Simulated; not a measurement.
# SnS2: pressure against volume

An exercise on one series of results from a longer session: the logs are not shown, and one member is left open.

Method: DFT PBE, scalar-relativistic.

## The starting structure

The structure is trigonal, space group P-3m1 (No. 164). The conventional cell has a = 3.598 Å, b = 3.598 Å, c = 5.494 Å, α = 90.00°, β = 90.00°, γ = 120.00°. Around Sn (site symmetry -3m) lie 6 S at 2.53 Å. Around S (site symmetry 3m) lie 3 Sn at 2.53 Å.

Coordinates:

```cif
data_structure
_symmetry_space_group_name_H-M 'P 1'
_symmetry_Int_Tables_number 1
_cell_length_a 3.5983
_cell_length_b 3.5983
_cell_length_c 5.4940
_cell_angle_alpha 90.000
_cell_angle_beta 90.000
_cell_angle_gamma 120.000
_cell_volume 61.60
loop_
_atom_site_label
_atom_site_type_symbol
_atom_site_fract_x
_atom_site_fract_y
_atom_site_fract_z
_atom_site_occupancy
Sn1 Sn 0.00000 0.00000 0.00000 1
S1 S 0.66667 0.33333 0.26390 1
S2 S 0.33333 0.66667 0.73610 1
```

Atoms are numbered in the order of the input: Sn1, S2, S3.

Set-up of the first run:

input.yaml reads:

```yaml
crystal:
  lattice:
    - [3.5248450299, 0.0, 0.0]
    - [-1.7624225149, 3.0526053403, 0.0]
    - [0.0, 0.0, 5.3818460813]
  atoms:
    - { symbol: Sn, position: [0.0, 0.0, 0.0] }
    - { symbol: S, position: [0.6666666667, 0.3333333333, 0.2639] }
    - { symbol: S, position: [0.3333333333, 0.6666666667, 0.7361] }
kpoints:
  mp_grid: { grid: [10, 10, 6] }
  band_path:
    path:
      - [0.0, 0.0, 0.0]
      - [0.5, 0.0, 0.0]
      - [0.3333333333, 0.3333333333, 0.0]
      - [0.0, 0.0, 0.0]
      - [0.0, 0.0, 0.5]
      - [0.5, 0.0, 0.5]
      - [0.3333333333, 0.3333333333, 0.5]
      - [0.0, 0.0, 0.5]
      - [0.5, 0.0, 0.5]
    npoints: 5
scf:
  occupations: { method: fermi_dirac, width: 0.01 }
hamiltonian:
  xc: pbe
  pseudopotentials: { kind: all_electron, lapw: { basis_error: 0.001 } }
output:
  forces: true
  stress: true
  eigenvalues: true
```

The run is started by

```sh
dft run input.yaml --threads 1 --pin off --max-ram 4096MiB --backend cpu --events-out ev --progress --plain --runs-dir out
```

Among the steps run: Volume × 0.94, LAPW; Volume × 0.94, PAW; Volume × 0.94, crystal datasets; Volume × 0.98, LAPW; Volume × 0.98, PAW; Volume × 0.98, crystal datasets; Volume × 1.01, LAPW; Volume × 1.01, PAW; Volume × 1.01, crystal datasets; Volume × 1.04, LAPW; Volume × 1.04, PAW; Volume × 1.04, crystal datasets.

One table of the session follows, with a row left open; its other results are not shown here.

```
          method  volume (Å³/atom)  pressure (GPa)  gap on the k mesh (eV)  largest force (eV/Å)
            LAPW            19.303           17.41                    1.18                 1.153
            LAPW            20.124           11.65                    1.13                 0.666
            LAPW            20.740            8.07                    1.09                 0.351
            LAPW            21.356            5.01                    1.05                 0.071
             PAW            19.303               ?                       ?                     ?
             PAW            20.124           11.67                    1.12                 0.669
             PAW            20.740            8.08                    1.08                 0.353
             PAW            21.356            5.02                    1.04                 0.073
crystal datasets            19.303           17.40                    1.18                 1.153
crystal datasets            20.124           11.65                    1.13                 0.666
crystal datasets            20.740            8.07                    1.09                 0.351
crystal datasets            21.356            5.00                    1.05                 0.071
```

**Question.** Estimate the row for PAW, 19.303.

As computed: pressure (GPa): 17.43; gap on the k mesh (eV): 1.18; largest force (eV/Å): 1.156. In the column «pressure (GPa)» it is the highest.

Caveats from the session: Warnings in the runs' records: gradients without spin orbit, crystal datasets made.

Run times: 12 timed runs behind this (inputs of 3 atoms) needed 2.8 to 15 s of wall time each (median 8.5 s), on one thread of Intel Xeon 6975P-C (Granite Rapids). The hosts were shared, so the times are rough. The program was a development build.
